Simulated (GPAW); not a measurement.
# TiNi (Pm-3m) in GPAW: notebook, part 2 of 2

GPAW 26.7.0. The steps go on from the part before.

**4. Single point, PBE, collinear spin, ferromagnetic start**

Contents of run.py:

```python
from ase import Atoms
from ase.dft.bandgap import bandgap
from ase.io import write
from ase.units import GPa
from gpaw import GPAW, PW

atoms = Atoms(['Ni', 'Ti'],
              cell=[[2.98806613, 0.0, 0.0],
                    [0.0, 2.98806613, 0.0],
                    [0.0, 0.0, 2.98806613]],
              scaled_positions=[[0.0, 0.0, 0.0],
                                [0.5, 0.5, 0.5]],
              pbc=True)
atoms.set_initial_magnetic_moments([1.0, 1.0])

calc = GPAW(mode=PW(600),
            xc='PBE',
            kpts={'size': (9, 9, 9), 'gamma': True},
            occupations={'name': 'methfessel-paxton', 'order': 0, 'width': 0.025},
            nbands=27,
            convergence={'density': 1e-05, 'energy': 1e-05},
            maxiter=150,
            txt='gpaw.txt')
atoms.calc = calc
energy = atoms.get_potential_energy()
forces = atoms.get_forces()
stress = atoms.get_stress()
calc.write('gs.gpw')
write('result.traj', atoms)
print(f'Energy: {energy:.6f} eV')
print('Forces (eV/A):')
print(forces.round(4))
print('Stress (GPa):', (stress / GPa).round(3))
print('Moments:', calc.get_magnetic_moments().round(3))
print('Fermi level:', round(calc.get_fermi_level(), 4), 'eV')
print(f'Gap: {bandgap(calc)[0]:.4f} eV, direct: {bandgap(calc, direct=True)[0]:.4f} eV')
```

Potentials or basis: GPAW PAW data sets (gpaw-data 1.2.1), pw.

Run with:

```sh
$ OMP_NUM_THREADS=1 python run.py
```

gpaw.txt:

```text
__  _  _
 | _ |_)|_||  |
 |__||  | ||/\| - 26.7.0

Input parameters:
  mode=PW(ecut=600.0),
  convergence={'density': 1e-05, 'energy': 1e-05},
  kpts=MonkhorstPack(size=(9, 9, 9), gamma=True),
  maxiter=150,
  nbands=27,
  occupations=Occupations(name='methfessel-paxton', order=0, width=0.025),
  xc=XC(name='PBE')

Diagonalizing LCAO Hamiltonian
Converting LCAO to pw mode
   .------.
  /|      |
 * |      |
 | |  Ti  |
 | .------.
 |/      /
 Ni-----*

Atoms  # Å, Bohr magnetons
|   | symbol |        x |        y |        z |    initial magnetic moments |
|---|--------|----------|----------|----------|-----------------------------|
| 0 |     Ni | 0.000000 | 0.000000 | 0.000000 | ( 0.0000,  0.0000,  1.0000) |
| 1 |     Ti | 1.494033 | 1.494033 | 1.494033 | ( 0.0000,  0.0000,  1.0000) |

Unit cell  # Å
| periodic |        x |        y |        z |  lengths |    angles |
|----------|----------|----------|----------|----------|-----------|
|      yes | 2.988066 | 0.000000 | 0.000000 | 2.988066 | 90.000000 |
|      yes | 0.000000 | 2.988066 | 0.000000 | 2.988066 | 90.000000 |
|      yes | 0.000000 | 0.000000 | 2.988066 | 2.988066 | 90.000000 |

Number of symmetries: 48
Symmetry operations  # r_c * U_cc + t_c -> r_c
|    | kind |            matrix            |
|----|------|------------------------------|
|  0 |  E   |  1, 0, 0,  0, 1, 0,  0, 0, 1 |
|  1 |  σ   |  1, 0, 0,  0, 1, 0,  0, 0,-1 |
|  2 |  σ   |  1, 0, 0,  0, 0, 1,  0, 1, 0 |
|  3 |  C4  |  1, 0, 0,  0, 0, 1,  0,-1, 0 |
|  4 |  C4  |  1, 0, 0,  0, 0,-1,  0, 1, 0 |
|  5 |  σ   |  1, 0, 0,  0, 0,-1,  0,-1, 0 |
|  6 |  σ   |  1, 0, 0,  0,-1, 0,  0, 0, 1 |
|  7 |  C2  |  1, 0, 0,  0,-1, 0,  0, 0,-1 |
|  8 |  σ   |  0, 1, 0,  1, 0, 0,  0, 0, 1 |
|  9 |  C2  |  0, 1, 0,  1, 0, 0,  0, 0,-1 |
| 10 |  C3  |  0, 1, 0,  0, 0, 1,  1, 0, 0 |
| 11 |  S6  |  0, 1, 0,  0, 0, 1, -1, 0, 0 |
| 12 |  S6  |  0, 1, 0,  0, 0,-1,  1, 0, 0 |
| 13 |  C3  |  0, 1, 0,  0, 0,-1, -1, 0, 0 |
| 14 |  C4  |  0, 1, 0, -1, 0, 0,  0, 0, 1 |
| 15 |  S4  |  0, 1, 0, -1, 0, 0,  0, 0,-1 |
| 16 |  C3  |  0, 0, 1,  1, 0, 0,  0, 1, 0 |
| 17 |  S6  |  0, 0, 1,  1, 0, 0,  0,-1, 0 |
| 18 |  σ   |  0, 0, 1,  0, 1, 0,  1, 0, 0 |
| 19 |  C4  |  0, 0, 1,  0, 1, 0, -1, 0, 0 |
[... 143 lines left out ...]
  Fourier metric: weight=20.0, sigma=0.015

occupation numbers:
  Methfessel-Paxton:
    width: 0.0250  # eV
    order: 0

poisson solver:
  ecut: 4800.0  # eV

xc functional:
  name: PBE with 2 nearest neighbor stencil

convergence criteria:
- Maximum integral of absolute [dens]ity change: 1e-05 electrons / valence electron
- Maximum [total energy] change in last 3 cyles: 1e-05 eV / valence electron
- Maximum integral of absolute [eigenst]ate change: 4e-08 eV^2 / valence electron
maximum number of iterations: 150

SCF iterations
|iter     | |      energy | eigst |  dens |  magmom |
|---------|-|-------------|-------|-------|---------|
|iter:   1| |  -15.523892 | +0.04 |       |  +2.0044|
|iter:   2| |  -14.891121 | -2.34 | -0.91 |  +1.9286|
|iter:   3| |  -14.537417 | -2.42 | -1.03 |  +1.6728|
|iter:   4| |  -14.609358 | -2.83 | -1.30 |  +1.3406|
|iter:   5| |  -14.636107 | -3.23 | -1.44 |  +1.0656|
|iter:   6| |  -14.669228 | -3.05 | -1.74 |  +0.6772|
|iter:   7| |  -14.670532 | -4.38 | -2.18 |  +0.5561|
|iter:   8| |  -14.674195 | -4.24 | -2.36 |  +0.4120|
|iter:   9| |  -14.675509 | -4.45 | -2.56 |  +0.3377|
|iter:  10| |  -14.675454 | -5.51 | -2.79 |  +0.3643|
|iter:  11| |  -14.675479c| -5.53 | -3.25 |  +0.3451|
|iter:  12| |  -14.675491c| -6.76 | -3.67 |  +0.3511|
|iter:  13| |  -14.675474c| -6.57 | -3.66 |  +0.3428|
|iter:  14| |  -14.675473c| -7.90c| -4.82 |  +0.3424|
|iter:  15| |  -14.675474c| -7.94c| -5.00c|  +0.3427|

Converged in 15 steps
Energy contributions relative to reference atoms: (reference = -64592.012729)

Energy contributions:
  Kinetic:          12.481886
  Coulomb:         -11.073503
  Zero:              0.158999
  External:          0.000000
  Xc:              -16.242579
  Entropy:          -0.000555
  Spinorbit:         0.000000
  ----------------------------
  Free energy:     -14.675752
  Extrapolated:    -14.675474

dipole moment: (-6.155790, -6.155790, -6.155790)  # |e|*Ang

Total magnetic moment: (0.000000, 0.000000, 0.342669)

Local magnetic moments
|        x |        y |        z |
|----------|----------|----------|
| 0.000000 | 0.000000 | 0.142778 |  # Ni   0
| 0.000000 | 0.000000 | 0.127269 |  # Ti   1

Fermi level: 9.421
Eigenvalues  # (at kpt = [0.000, 0.000, 0.000])
| band index |      eig [eV] | occ [0-1] |      eig [eV] | occ [0-1] |
|------------|---------------|-----------|---------------|-----------|
|          0 |       -54.638 |     1.000 |       -54.485 |     1.000 |
|        ... |               |           |               |           |
|          5 |       -23.916 |     1.000 |       -23.776 |     1.000 |
|          6 |       -23.916 |     1.000 |       -23.776 |     1.000 |
|          7 |         1.485 |     1.000 |         1.574 |     1.000 |
|          8 |         5.397 |     1.000 |         5.562 |     1.000 |
|          9 |         5.397 |     1.000 |         5.562 |     1.000 |
|         10 |         7.366 |     1.000 |         7.455 |     1.000 |
[... 8 lines left out ...]
|         19 |        17.980 |     0.000 |        18.072 |     0.000 |
|         20 |        17.980 |     0.000 |        18.072 |     0.000 |
|        ... |               |           |               |           |
|         26 |        30.426 |     0.000 |        30.519 |     0.000 |

No gap
No difference between direct/indirect transitions

Forces  # eV/Ang
|        x |        y |        z |
|----------|----------|----------|
| -0.00000 | -0.00000 | -0.00000 |  # Ni   0
| -0.00000 | -0.00000 | -0.00000 |  # Ti   1

Stress tensor  # eV/Ang^3
|         x |         y |         z |
|-----------|-----------|-----------|
| -0.025495 |  0.000000 |  0.000000 |
|  0.000000 | -0.025495 |  0.000000 |
|  0.000000 |  0.000000 | -0.025495 |

# Writing to gs.gpw (mode='')
```

What came out:

```
Free energy            : -14.6758 eV
Pressure               : 4.1 GPa
Band gap on the k mesh : none (metal or under the smearing width)
Net moment             : 0.34 μB per cell
Site moments           : Ni +0.14; Ti +0.13 μB
```

Caveat: the stock nickel data set gives pressures a few GPa off other programs.

**5. Overview**

| smearing | gap on the mesh (eV) | pressure (GPa) | moment (μB) |
| --- | --- | --- | --- |
| gaussian 0.023 eV | none | 4.1 | 0.35 |
| gaussian 0.024 eV | none | 4.1 | 0.34 |
| gaussian 0.025 eV | none | 4.1 | 0.34 |

Alike in all rows: task single point; level PBE; potentials or basis GPAW PAW data sets (gpaw-data 1.2.1), pw; spin collinear, ferromagnetic start; cell as given; k mesh 9 × 9 × 9; cutoff (eV) 600.

Every run on the cell as given and a fine mesh finds a metal.

Caveats: the stock nickel data set gives pressures a few GPa off other programs.

Total energies depend on the potentials used, so only differences within one code and one set of settings carry meaning.
